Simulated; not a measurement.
LaZn15Se16: frames of a relaxation, La_Zn, charge +0, atoms relaxed at the host's cell

All numbers are calculated (PBEsol, collinear spin, no spin-orbit coupling; PAW set soft_2, 420 eV, k-mesh 2×2×2 shifted by half a step), not measured.

Positions in Å and forces in eV/Å; free energies count from the last frame.

```
32
Lattice="5.633 -5.633 5.633 -5.633 5.633 5.633 -5.633 -5.633 -5.633" Properties=species:S:1:pos:R:3:forces:R:3 pbc="T T T" step=1 dE=3.546eV
La   -2.817    2.817    5.633    0.000    0.000    0.000
Zn   -5.633   -2.817    2.817    0.162    0.099    0.162
Zn   -2.817   -2.817    5.633    0.000    0.000    0.000
Zn   -5.633   -5.633   -5.633   -0.162    0.162   -0.099
Zn   -2.817   -5.633   -2.817    0.099    0.162    0.162
Zn   -5.633    2.817    2.817   -0.162    0.099   -0.162
Zn    2.817   -2.817    5.633    0.000    0.000    0.000
Zn    0.000   -5.633    0.000   -0.162   -0.162    0.099
Zn    2.817   -5.633    2.817   -0.099   -0.162    0.162
Zn   -5.633   -2.817   -2.817    0.162   -0.099   -0.162
Zn    0.000    0.000    5.633    0.162   -0.162   -0.099
Zn   -2.817   -2.817    0.000    0.000    0.000    0.000
Zn   -2.817   -5.633    2.817   -0.099    0.162   -0.162
Zn    0.000   -2.817    2.817   -0.162   -0.099    0.162
Zn   -5.633    0.000    0.000    0.162    0.162    0.099
Zn   -2.817    0.000    2.817    0.099   -0.162   -0.162
Se    1.408   -1.408    1.408   -3.100    3.100    3.100
Se   -1.408   -7.042   -1.408   -0.026   -0.026   -0.018
Se    1.408   -7.042    1.408    0.026    0.018   -0.026
Se   -1.408    1.408    1.408   -0.026    0.026    0.018
Se   -4.225   -4.225   -1.408   -0.018    0.026    0.026
Se   -1.408   -1.408   -1.408    0.018   -0.026    0.026
Se    1.408   -1.408    7.042    0.026   -0.026    0.018
Se   -1.408   -4.225    1.408    0.018    0.026   -0.026
Se    1.408   -4.225    4.225    0.026    0.026   -0.018
Se   -7.042   -1.408   -1.408    3.100    3.100   -3.100
Se   -1.408    1.408    7.042    3.100   -3.100    3.100
Se   -4.225   -1.408    1.408   -0.018   -0.026   -0.026
Se   -4.225   -4.225    4.225    0.026   -0.018    0.026
Se   -1.408   -1.408    4.225   -0.026    0.018    0.026
Se   -7.042    1.408    1.408   -0.026   -0.018   -0.026
Se   -4.225    1.408    4.225   -3.100   -3.100   -3.100
```

```
32
Lattice="5.633 -5.633 5.633 -5.633 5.633 5.633 -5.633 -5.633 -5.633" Properties=species:S:1:pos:R:3:forces:R:3 pbc="T T T" step=2 dE=0.764eV
La   -2.817    2.817    5.633    0.000    0.000    0.000
Zn   -5.615   -2.808    2.835    0.161    0.179    0.161
Zn   -2.817   -2.817    5.633    0.000    0.000    0.000
Zn   -5.651   -5.615   -5.642   -0.161    0.161   -0.179
Zn   -2.808   -5.615   -2.798    0.179    0.161    0.161
Zn   -5.651    2.826    2.798   -0.161    0.179   -0.161
Zn    2.817   -2.817    5.633    0.000    0.000    0.000
Zn   -0.018   -5.651    0.009   -0.161   -0.161    0.179
Zn    2.808   -5.651    2.835   -0.179   -0.161    0.161
Zn   -5.615   -2.826   -2.835    0.161   -0.179   -0.161
Zn    0.018   -0.018    5.624    0.161   -0.161   -0.179
Zn   -2.817   -2.817    0.000    0.000    0.000    0.000
Zn   -2.826   -5.615    2.798   -0.179    0.161   -0.161
Zn   -0.018   -2.826    2.835   -0.161   -0.179    0.161
Zn   -5.615    0.018    0.009    0.161    0.161    0.179
Zn   -2.808   -0.018    2.798    0.179   -0.161   -0.161
Se    1.296   -1.296    1.521   -1.069    1.069    1.069
Se   -1.411   -7.044   -1.409   -0.082   -0.082    0.008
Se    1.411   -7.041    1.405    0.082   -0.008   -0.082
Se   -1.411    1.411    1.409   -0.082    0.082   -0.008
Se   -4.225   -4.222   -1.405    0.008    0.082    0.082
Se   -1.408   -1.411   -1.405   -0.008   -0.082    0.082
Se    1.411   -1.411    7.042    0.082   -0.082   -0.008
Se   -1.408   -4.222    1.405   -0.008    0.082   -0.082
Se    1.411   -4.222    4.225    0.082    0.082    0.008
Se   -6.929   -1.296   -1.521    1.069    1.069   -1.069
Se   -1.296    1.296    7.154    1.069   -1.069    1.069
Se   -4.225   -1.411    1.405    0.008   -0.082   -0.082
Se   -4.222   -4.225    4.228    0.082    0.008    0.082
Se   -1.411   -1.408    4.228   -0.082   -0.008    0.082
Se   -7.044    1.408    1.405   -0.082    0.008   -0.082
Se   -4.338    1.296    4.112   -1.069   -1.069   -1.069
```

```
32
Lattice="5.633 -5.633 5.633 -5.633 5.633 5.633 -5.633 -5.633 -5.633" Properties=species:S:1:pos:R:3:forces:R:3 pbc="T T T" step=5 dE=0.000eV
La   -2.817    2.817    5.633    0.000    0.000    0.000
Zn   -5.572   -2.779    2.878    0.002   -0.003    0.002
Zn   -2.817   -2.817    5.633    0.000    0.000    0.000
Zn   -5.695   -5.572   -5.671   -0.002    0.002    0.003
Zn   -2.779   -5.572   -2.755   -0.003    0.002    0.002
Zn   -5.695    2.855    2.755   -0.002   -0.003   -0.002
Zn    2.817   -2.817    5.633    0.000    0.000    0.000
Zn   -0.062   -5.695    0.038   -0.002   -0.002   -0.003
Zn    2.779   -5.695    2.878    0.003   -0.002    0.002
Zn   -5.572   -2.855   -2.878    0.002    0.003   -0.002
Zn    0.062   -0.062    5.595    0.002   -0.002    0.003
Zn   -2.817   -2.817    0.000    0.000    0.000    0.000
Zn   -2.855   -5.572    2.755    0.003    0.002   -0.002
Zn   -0.062   -2.855    2.878   -0.002    0.003    0.002
Zn   -5.572    0.062    0.038    0.002    0.002   -0.003
Zn   -2.779   -0.062    2.755   -0.003   -0.002   -0.002
Se    1.189   -1.189    1.628    0.000    0.000    0.000
Se   -1.434   -7.067   -1.405    0.001    0.001    0.004
Se    1.434   -7.044    1.383   -0.001   -0.004    0.001
Se   -1.434    1.434    1.405    0.001   -0.001   -0.004
Se   -4.222   -4.199   -1.383    0.004   -0.001   -0.001
Se   -1.411   -1.434   -1.383   -0.004    0.001   -0.001
Se    1.434   -1.434    7.039   -0.001    0.001   -0.004
Se   -1.411   -4.199    1.383   -0.004   -0.001    0.001
Se    1.434   -4.199    4.228   -0.001   -0.001    0.004
Se   -6.822   -1.189   -1.628    0.000    0.000    0.000
Se   -1.189    1.189    7.261    0.000    0.000    0.000
Se   -4.222   -1.434    1.383    0.004    0.001    0.001
Se   -4.199   -4.222    4.250   -0.001    0.004   -0.001
Se   -1.434   -1.411    4.250    0.001   -0.004   -0.001
Se   -7.067    1.411    1.383    0.001    0.004    0.001
Se   -4.445    1.189    4.005    0.000    0.000    0.000
```

Caveats: a carrier lies in a band of the host or at its edge, so the energy may hold band filling.

Time and hardware: 5 timed runs behind this needed 1.3 s to 3.3 min of wall time each (median 8.9 s), on 8 threads of Arm Neoverse V1. Of these: PBEsol cell relaxation (2 atoms), 2.1 s; PBEsol phonon run, 8.9 s; PBEsol single point (32 atoms), 9.5 s; PBEsol relaxation (32 atoms), 3.3 min. Launch command: `dft run input.yaml --threads 8 --pin off --max-ram 16384MiB --backend cpu --events-out ev --progress --plain --runs-dir out`. The times give a sense of scale, and aren't a controlled comparison. The machines were shared, so the times are rough. The program was a development build.
